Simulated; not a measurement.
Write a Python script for the program through its Python package that makes a convergence test of the k-point mesh of Sb2Au, space group Fm-3m. Settings (first run): PBE, PAW, cutoff 420 eV, 2×2×2 k-points, Methfessel-Paxton smearing of 0.05 eV. The script varies spacing (1/A): 1.0, 0.6, 0.4, 0.3.

```
Sb Au
1.0
     0.00000    3.32800    3.32800
     3.32800    0.00000    3.32800
     3.32800    3.32800    0.00000
Sb Au
2 1
Direct
  0.25000 0.25000 0.25000
  0.75000 0.75000 0.75000
  0.00000 0.00000 0.00000
```

`kconv_sb2au.py`
```python
"""Convergence of Sb2Au with the k-point mesh."""

import dft as az
from tabulate import tabulate

structure = (
    az.Lattice.fcc(6.656)
    .space_group(225)
    .atom("Sb", [0.25, 0.75, 0.75])
    .atom("Au", [0.0, 0.0, 0.0])
    .primitive()
)

calculation = (
    structure.calculation()
    .basis(420)
    .occupations("methfessel_paxton", width=50 * az.meV)
    .functional("PBE")
)

rows = []
for value in [1.0, 0.6, 0.4, 0.3]:
    data = calculation.kpoints(spacing=value).run().report
    rows.append((value, data["free_energy_ev"] / len(data["lattice"]["sites"]), data["n_iterations"], data["n_kpoints"]))

print(tabulate(rows, headers=["spacing (1/A)", "F/atom (eV)", "iterations", "k-points"], floatfmt=".4f", tablefmt="simple"))

# differences from the last row
for row in rows[:-1]:
    shift = 1000 * (row[1] - rows[-1][1])
    print(f"{row[0]}: {shift:+.2f} meV/atom" + ("  (within 2 meV)" if abs(shift) < 2 else ""))
```

`python kconv_sb2au.py` gives:
```text
  spacing (1/A)    F/atom (eV)    iterations    k-points
---------------  -------------  ------------  ----------
         1.0000     -8705.8362             7           3
         0.6000     -8705.9471             9           4
         0.4000     -8705.9552             8          10
         0.3000     -8705.9724             6          16
1.0: +136.21 meV/atom
0.6: +25.23 meV/atom
0.4: +17.13 meV/atom
```

Spin-orbit coupling, which matters for elements this heavy, is left out. The structure is a deposited one; some such entries were measured under pressure or heat, so a shift against it needn't be the functional's error alone. Shifts are counted from the finest mesh, which is itself no proven limit. Cost: of the order of 3 core-seconds.

(Lines on the test bed's own set-up are left out of the output.)
